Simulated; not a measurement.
Input and command of a calculation (plane waves; scalar-relativistic PAW potentials unless the input names others):

```yaml
crystal:
  lattice:
    - [2.4366886727, -1.4068007573, -0.0004247756]
    - [2.4366886727, 1.4068007573, -0.0004247756]
    - [-1.6074198408, 0.0, 4.4818615844]
  atoms:
    - { symbol: Ni, position: [0.0, 0.0, 0.0] }
    - { symbol: O, position: [0.7359758865, 0.7359758865, 0.2100995709] }
    - { symbol: O, position: [0.2640241135, 0.2640241135, 0.7899004291] }
basis:
  ecutwfc: 420
kpoints:
  mp_grid: { grid: [10, 10, 6] }
hamiltonian:
  xc: pbe
  dispersion: d3bj
  pseudopotentials: { kind: nc }
scf:
  occupations: { method: gaussian, width: 0.02 }
  max_iter: 100
output:
  forces: true
  eigenvalues: true
  stress: true
magnetization:
  spin_polarized: true
  spin_orbit: true
```

```bash
dft run input.yaml --threads 2 --pin off --max-ram 5120MiB --backend cpu --events-out ev --progress --plain --runs-dir out
```

Question: Will this input run?

Answer: The program refuses it, because of spin-orbit coupling on scalar files and without noncollinear: true (magnetization: not typed → {"spin_polarized": true, "spin_orbit": true}; hamiltonian.pseudopotentials: not typed → {"kind": "nc"}). Without those keys it is accepted.

Abridged log:
```
Error: 2 input errors — fix all and re-run
  1. inconsistent input (magnetization.spin_orbit, magnetization.noncollinear): true requires noncollinear: true — spin–orbit coupling acts on 2-spinor wavefunctions; set both flags
  2. inconsistent input (magnetization.spin_orbit, hamiltonian.pseudopotentials.kind): true requires a fully-relativistic hamiltonian.pseudopotentials.kind (nc_fr or paw_fr), or kind: all_electron without datasets and paw, which then solves Dirac's equation on LAPW. paw_fr resolves this project's PAW files (source: dft) by j as it reads them
```